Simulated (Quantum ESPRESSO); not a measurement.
Runs of Quantum ESPRESSO 7.5 on TlBiSe2. The structure is trigonal, space group R-3m (No. 166). Conventional cell: a = 4.282 Å, b = 4.282 Å, c = 22.755 Å, α = 90.00°, β = 90.00°, γ = 120.00°. Around Bi (site symmetry -3m) lie 6 Se at 2.97 Å. Tl (site symmetry -3m) has 6 Se at 3.28 Å as nearest neighbours. Se (site symmetry 3m) is surrounded by 3 Bi at 2.97 Å and 3 Tl at 3.28 Å. The cell comes from a database or a generator and needn't be the stable form of this composition.

```tsv
level	SCF threshold	share of exact exchange	q mesh for exact exchange	cutoff for exact exchange	gap on the mesh (eV)
PBE0	1e-07 Ry	0.1	2 × 2 × 2	1904.8 eV	(a)
PBE0	1e-07 Ry	0.25	2 × 2 × 2	1904.8 eV	1.15
PBE0	1e-07 Ry	0.5	2 × 2 × 2	1904.8 eV	2.20
PBE0	1e-07 Ry	0.05	2 × 2 × 2	1904.8 eV	0.38
```

Alike in all rows: task single point; potentials or basis SG15 PBE 1.2; no spin polarisation; cell as given; k mesh 2 × 2 × 2; cutoff (eV) 952; smearing fermi-dirac 0.05 eV; the mesh is coarse, so values aren't converged.

**Question.** Estimate the missing entries.

**Answer.** (a) 0.57.

Caveats: all runs use coarse meshes; the mesh is coarse for exact exchange, which widens gaps; spin-orbit coupling is left out, which as a rule narrows the gap of such compounds by several tenths of an eV.

A k mesh can miss the band edges, and the runs leave out spin-orbit coupling on Bi, Se, Tl.

Cost: 4 timed runs behind this (PBE0 single point; inputs of 4 atoms) took 4 to 7.1 min of wall time each, on 2 MPI ranks of Arm Neoverse V2. The hosts were shared with other jobs.
